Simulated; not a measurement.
# InAs (P6_3mc): a series of runs

Runs on InAs. Level: PBE. Tasks: single point.

All numbers are computed with an electronic-structure code; they aren't measurements. Logs are shortened: lines on timing, memory, paths and dates and some standing lists are left out, and cuts for length are marked.

### Step 1. Starting point

The structure is hexagonal, space group P6_3mc (No. 186). The conventional cell has a = 4.311 Å, b = 4.311 Å, c = 7.089 Å, α = 90.00°, β = 90.00°, γ = 120.00°. In (site symmetry 3m) has 4 As at 2.64 to 2.65 Å as nearest neighbours. As (site symmetry 3m) is surrounded by 4 In at 2.64 to 2.65 Å.

Measurements of this composition are mostly on another form, of space group No. 216.

### Step 2. Single point, PBE

input.yaml reads:

```yaml
crystal:
  lattice:
    - [4.3113997005, 0.0, 0.0]
    - [-2.1556998503, 3.7337816665, 0.0]
    - [0.0, 0.0, 7.08878558]
  atoms:
    - { symbol: In, position: [0.3333333333, 0.6666666667, 0.00058814] }
    - { symbol: In, position: [0.6666666667, 0.3333333333, 0.50058814] }
    - { symbol: As, position: [0.3333333333, 0.6666666667, 0.37491186] }
    - { symbol: As, position: [0.6666666667, 0.3333333333, 0.87491186] }
kpoints:
  mp_grid: { grid: [7, 7, 4] }
scf:
  occupations: { method: gaussian, width: 0.017 }
hamiltonian:
  xc: pbe
  pseudopotentials: { kind: all_electron, lapw: { basis_error: 0.002 } }
output:
  forces: true
  stress: true
  eigenvalues: true
```

Potentials or basis: all-electron LAPW, scalar-relativistic.

Started as:

```console
> dft run input.yaml --threads 2 --pin off --max-ram 6144MiB --backend cpu --events-out ev --progress --plain --runs-dir out
```

The program printed:

```text
Warning: RAYON_NUM_THREADS=2 ignored (pool sized by the plan → 2); use --threads N
LAPW: plane waves up to 8.159 Å⁻¹, error target 2.0e-3 eV per atom; small_component_spin mean_spin; As in spheres of 1.276 Å, 23 of its electrons in bands, Dirac shells []; In in spheres of 1.367 Å, 21 of its electrons in bands, Dirac shells [] (how accurate: hamiltonian.pseudopotentials.lapw.basis_error, Limitations)
Engine: dft, aarch64-unknown-linux-gnu
Pseudopotentials: kind: all_electron
Pseudopotential: In, LAPW, valence charge 21, lapw/all_electron/scalar/gaussian/In, Koelling and Harmon's equation, gaussian nucleus
Pseudopotential: As, LAPW, valence charge 23, lapw/all_electron/scalar/gaussian/As, Koelling and Harmon's equation, gaussian nucleus
Functional definition: PBE
  parameter kappa = 0.804
  parameter beta = 0.06672455060314922
  exchange = pbe_x(kappa = kappa, mu = beta*pi^2/3)
  correlation = pbe_c(beta = beta)
Crystal: 4 atoms, lattice volume = 114.114 Å³
Basis set: ecut = 253.6165338438736 eV, 1099 PW (Γ), exchange–correlation at level 2
Bands: 53, of which v1, the nominal top of the filled ones, is band 44 counted from 1 (43 counted from 0)
Symmetry: 12 space group operations
Space group: P63mc (ITA 186), of the structure as read, at distance tolerance 4.9e-5 Å
k-points: 24 of 196 (time reversal used)
Non-local potential: In, projectors of the file, none
Non-local potential: As, projectors of the file, none
Initial density: superposition of atomic densities (chi_scale 0.1, normalization cell, long waves kept (reshape's long-wave potential 0.00 eV rms))
Initial wavefunctions: plane waves of lowest kinetic energy (no species holds an atomic orbital)
Functional: x = pbe(κ = 0.804, μ = 0.2195149727645171), c = pbe(β = 0.06672455060314922)
iter 1 solved again at ethr=1.98e-3 eV; its pass at ethr=1.00e-1 eV (dr2=1.75e0 eV) is discarded
SCF iter   1: F=—  HF=-443141.235194 eV  |F-HF|=—  |Δ(HF+E_count)|=         —  Δρ=2.83e-2  dr2=1.75e0  ethr=1.98e-3  ⟨swp⟩=2.0  Hψ=8014  notcnv=0
preconditioner: auto → Resta (q_TF=auto, 2.613 Å⁻¹)  ε∞=3.0  [insulator: Δε(μ)=0.041 eV  Ē_g=14.596 eV  σ=0.017 eV  W_gap=0.91  n_scr=34 (ndim 8)  ℏωp=20.9 eV  f_vac=0.142  D(μ)=0.22/eV (n_scr^D=0)  ε∞_Penn≈3.0]
SCF iter   2: F=—  HF=-443140.756436 eV  |F-HF|=—  |Δ(HF+E_count)|=   4.79e-1  Δρ=1.37e-2  dr2=3.67e-1  ethr=1.98e-3  ⟨swp⟩=2.0  Hψ=3822  notcnv=0
preconditioner: auto → LDOS  [metal: Δε(μ)=0.000 eV  Ē_g=14.985 eV  σ=0.017 eV  W_gap=0.00  n_scr=34 (ndim 8)  ℏωp=20.9 eV  f_vac=0.167  D(μ)=0.68/eV (n_scr^D=2)  β→1.0]
iter 3 solved again at ethr=2.07e-6 eV; its pass at ethr=4.17e-4 eV (dr2=1.82e-3 eV) is discarded
SCF iter   3: F=—  HF=-443140.724273 eV  |F-HF|=—  |Δ(HF+E_count)|=   3.22e-2  Δρ=1.48e-3  dr2=1.82e-3  ethr=2.07e-6  ⟨swp⟩=2.3  Hψ=6477  notcnv=0
SCF iter   4: F=—  HF=-443140.706062 eV  |F-HF|=—  |Δ(HF+E_count)|=         —  Δρ=6.54e-4  dr2=6.46e-4  ethr=2.07e-6  ⟨swp⟩=3.0  Hψ=4216  notcnv=0
the basis was enlarged: its passes take 236.7 KiB over the memory plan, 2 of 2 planned eigensolver slots
SCF iter   5: F=—  HF=-443140.703413 eV  |F-HF|=—  |Δ(HF+E_count)|=   2.65e-3  Δρ=2.51e-4  dr2=1.05e-4  ethr=7.34e-7  ⟨swp⟩=3.0  Hψ=3693  notcnv=0
SCF iter   6: F=—  HF=-443140.703143 eV  |F-HF|=—  |Δ(HF+E_count)|=   2.70e-4  Δρ=4.60e-5  dr2=3.32e-6  ethr=1.19e-7  ⟨swp⟩=3.0  Hψ=3923  notcnv=0
SCF iter   7: F=—  HF=-443140.703137 eV  |F-HF|=—  |Δ(HF+E_count)|=   6.22e-6  Δρ=6.01e-6  dr2=6.47e-8  ethr=3.77e-9  ⟨swp⟩=3.0  Hψ=3872  notcnv=0
SCF iter   8: F=-443140.703137 eV  HF=-443140.703137 eV  |F-HF|=1.98e-9  |Δ(HF+E_count)|=   4.55e-8  Δρ=9.94e-7  dr2=1.20e-9  ethr=7.35e-11  ⟨swp⟩=3.0  Hψ=3767  notcnv=0
SCF 1 converged in 8 iterations: F = -443140.703137 eV  dr2 = 1.20e-9
SCF converged after 8 iterations
Free energy (F): -443140.703137 eV
Harris-Foulkes:  -443140.703137 eV  (|F-HF|=1.98e-9)
Internal energy: -443140.703039 eV  (E = F + TS)
E sigma→0 (E₀):  -443140.703088 eV
Entropy (-TS):   -0.000098 eV (-0.024 meV/atom)
Fermi energy:    9.238811 eV
--- Per-component energies (eV) ---
  E_band       = -3868.179754
  E_kinetic    = 461771.146774
  E_xc         = -13271.166535
  E_electrostatic = -891640.683277  (all electrons and nuclei)
  E_smearing   = -0.000098  (= −TS)
  E_closure    = 0.000000  (closes the sum)
  E_atoms      = -443125.370150  (free atoms, spherical and without spin; not in F)
  Σ components = -443140.703137   (vs F -443140.703137, Δ=0.00e0)
  Basis errors (estimates in eV, not in F): energy 8.5e-4 per atom: plane waves 7.7e-4 (4.6e-4 summed), levels above the bands 0.0e0, relativity 8.8e-8, radial functions 8.3e-5, core shells 2.7e-7; eigenvalues (radial functions only) 1.5e-6; not estimated: angular momenta, meshes, grids; target (lapw.basis_error) 2.0e-3; muffin-tin radii As 1.276 Å, In 1.367 Å
--- Forces (eV/Å), atoms counted from 1 ---
  atom   1  In    -0.00000000    -0.00000000     0.01024244
  atom   2  In     0.00000000     0.00000000     0.01024244
  atom   3  As     0.00000000    -0.00000000    -0.01023336
  atom   4  As     0.00000000     0.00000000    -0.01023336
  max |Σ_I F_I| component: 1.82e-5 eV/Å
--- Stress (GPa, compression-positive) ---
        1.997317      -0.000000       0.000000
       -0.000000       1.997317      -0.000000
        0.000000      -0.000000       1.925861
  P = ⅓ Tr σ = 1.9735 GPa (19.735 kbar)
--- Band table (eV; the first three rows and the last of 24) ---
  k-point 0: bands = ["-175.3314", "-175.3314", "-118.7049", "-118.7049", "-118.7019", "-118.7019", "-118.7019", "-118.7019", "-105.9735", "-105.9735", "-64.4592", "-64.4591", "-64.4585", "-64.4585", "-64.4584", "-64.4584", "-25.7465", "-25.7464", "-25.7445", "-25.7445", "-25.7445", "-25.7445", "-25.7381", "-25.7381", "-25.7378", "-25.7378", "-5.2520", "-5.1434", "-5.1396", "-5.1396", "-5.1217", "-5.1217", "-5.0414", "-5.0414", "-5.0211", "-5.0211", "-2.4797", "-1.1097", "3.5833", "8.2352", "8.2352", "8.8911", "9.1447", "9.2388", "9.2388", "9.9136", "12.9886", "12.9886", "13.2775", "14.5176", "14.5176", "16.3897", "16.7773"]
  k-point 1: bands = ["-175.3314", "-175.3314", "-118.7049", "-118.7049", "-118.7019", "-118.7019", "-118.7019", "-118.7019", "-105.9735", "-105.9735", "-64.4591", "-64.4591", "-64.4585", "-64.4585", "-64.4584", "-64.4584", "-25.7464", "-25.7464", "-25.7445", "-25.7445", "-25.7445", "-25.7445", "-25.7380", "-25.7380", "-25.7378", "-25.7378", "-5.2368", "-5.1601", "-5.1375", "-5.1375", "-5.1248", "-5.1248", "-5.0380", "-5.0380", "-5.0236", "-5.0236", "-2.3291", "-1.3877", "4.1528", "7.2428", "8.3580", "8.3580", "9.0600", "9.0600", "10.0692", "10.3798", "13.1569", "13.1639", "13.1639", "14.2029", "14.2029", "15.8213", "16.6854"]
  k-point 2: bands = ["-175.3314", "-175.3314", "-118.7049", "-118.7049", "-118.7019", "-118.7019", "-118.7019", "-118.7019", "-105.9735", "-105.9735", "-64.4591", "-64.4591", "-64.4584", "-64.4584", "-64.4584", "-64.4584", "-25.7464", "-25.7464", "-25.7445", "-25.7445", "-25.7445", "-25.7445", "-25.7379", "-25.7379", "-25.7379", "-25.7379", "-5.1992", "-5.1992", "-5.1316", "-5.1316", "-5.1316", "-5.1316", "-5.0303", "-5.0303", "-5.0303", "-5.0303", "-1.9152", "-1.9152", "5.5240", "5.5240", "8.6823", "8.6823", "8.6823", "8.6823", "10.4495", "10.4495", "13.6237", "13.6237", "13.6237", "13.6237", "14.1701", "14.1701", "17.3528"]
  k-point 23: bands = ["-175.3314", "-175.3314", "-118.7049", "-118.7049", "-118.7019", "-118.7019", "-118.7019", "-118.7019", "-105.9735", "-105.9735", "-64.4591", "-64.4591", "-64.4585", "-64.4585", "-64.4585", "-64.4585", "-25.7462", "-25.7462", "-25.7446", "-25.7446", "-25.7444", "-25.7444", "-25.7379", "-25.7379", "-25.7378", "-25.7378", "-5.2755", "-5.2755", "-5.1001", "-5.1001", "-5.0954", "-5.0954", "-5.0384", "-5.0384", "-5.0293", "-5.0293", "-0.7551", "-0.7551", "3.6483", "3.6483", "6.2999", "6.2999", "7.7585", "7.7585", "11.3665", "11.3665", "13.8230", "13.8230", "14.4826", "14.4826", "15.7063", "15.7063", "17.7777"]
```

It took 28 s on 2 threads of Arm Neoverse V2, shared host; peak memory 0.48 GiB.

Results:

```yaml
Free_energy: -443140.7031 eV
Pressure: 2.0 GPa
Largest_force: 0.010 eV/Å
Band_gap_on_the_k_mesh: none (metal or under the smearing width)
```

Forces on the atoms (eV/Å):
```
In   0.000  0.000  0.010
In   0.000  0.000  0.010
As   0.000  0.000 -0.010
As   0.000  0.000 -0.010
```

Levels at points of the mesh, in eV from the Fermi level:
```
            k point  band 42  band 43  band 44  band 45  band 46  band 47
 (0.00, 0.00, 0.00)    -0.35    -0.09     0.00     0.00     0.67     3.75
(0.00, 0.00, -0.50)    -0.56    -0.56    -0.56     1.21     1.21     4.38
```

Caveat: this crystal is a semiconductor, whose small gap the functional closes, so the metal is an error of the method.

### Step 3. Single point, PBE

Edit input.yaml of step 2 so:

```diff
@@ -13,3 +13,3 @@
 scf:
-  occupations: { method: gaussian, width: 0.017 }
+  occupations: { method: gaussian, width: 0.021 }
 hamiltonian:
```

Potentials or basis: all-electron LAPW, scalar-relativistic.

Started as:

```console
> dft run input.yaml --threads 2 --pin off --max-ram 6144MiB --backend cpu --events-out ev --progress --plain --runs-dir out
```

It took 28 s on 2 threads of Arm Neoverse V2, shared host; peak memory 0.48 GiB.

Results (log left out):

| Quantity | Value |
| --- | --- |
| Free energy | -443140.7032 eV |
| Pressure | 2.0 GPa |
| Largest force | 0.010 eV/Å |
| Band gap on the k mesh | none (metal or under the smearing width) |

Forces on the atoms (eV/Å):
```
In   0.000  0.000  0.010
In   0.000  0.000  0.010
As   0.000  0.000 -0.010
As   0.000  0.000 -0.010
```

Levels at points of the mesh, in eV from the Fermi level:
```
            k point  band 40  band 41  band 42  band 43  band 44  band 45  band 46  band 47  band 48  band 49
 (0.00, 0.00, 0.00)    -1.00    -1.00    -0.35    -0.09     0.00     0.00     0.67     3.75     3.75     4.04
(0.00, 0.00, -0.50)    -3.71    -0.56    -0.56    -0.56    -0.56     1.21     1.21     4.38     4.38     4.38
```

Caveat: this crystal is a semiconductor, whose small gap the functional closes, so the metal is an error of the method.
